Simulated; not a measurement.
Property card for RbBH4

Method: DFT PBE, scalar-relativistic, plane waves, PAW.

Settings: cutoff 420 eV, Γ-centred mesh 6×6×6 on the computed 6-atom cell, Gaussian smearing of 0.02 eV; no spin polarisation.

The structure is relaxed at this level of theory with its symmetry kept.

Space group C222 (No. 21). a = 6.226 Å, b = 6.256 Å, c = 4.287 Å, α = 90.00°, β = 90.00°, γ = 90.00°
| atom | site | symmetry | x | y | z |
| --- | --- | --- | --- | --- | --- |
| Rb | 2a | 222 | 0.0000 | 0.0000 | 0.0000 |
| B | 2c | 222 | 0.5000 | 0.0000 | 0.5000 |
| H | 8l | 1 | 0.6140 | 0.8864 | 0.6648 |

**Question.** Formation energy from the elements' standard states (uncorrected)?

**Answer.** -0.348 eV/atom.

**Question.** Kohn–Sham band gap?

**Answer.** 5.46 eV, indirect from Y to R.

**Question.** Löwdin character of the top 1 eV of the valence band?

**Answer.** H 1s 49 %, B 2p 49 %.

**Question.** Electron masses at the edge by Cartesian direction of the standard setting (m_e; degenerate bands sorted by energy; no spin-orbit coupling)?

**Answer.** x: 0.62; y: 0.62; z: 0.61.

**Question.** Hole masses at the edge by Cartesian direction of the standard setting (m_e; degenerate bands sorted by energy; no spin-orbit coupling)?

**Answer.** x: 4.9; y: 4.0; z: 0.76.

**Question.** Bulk modulus?

**Answer.** 12.4 GPa.

**Question.** Its pressure derivative?

**Answer.** 4.7.

**Question.** Electronic dielectric constant xx, yy, zz of the standard setting (independent particles)?

**Answer.** 2.5, 2.5, 2.5.

**Question.** Bader charges (e)?

**Answer.** Rb (1 in the cell) 0.87, B (1 in the cell) 1.66, H (4 in the cell) -0.63.

Cost: 12 runs of about 6 core-minutes in all, on Arm Neoverse V2 (shared hosts).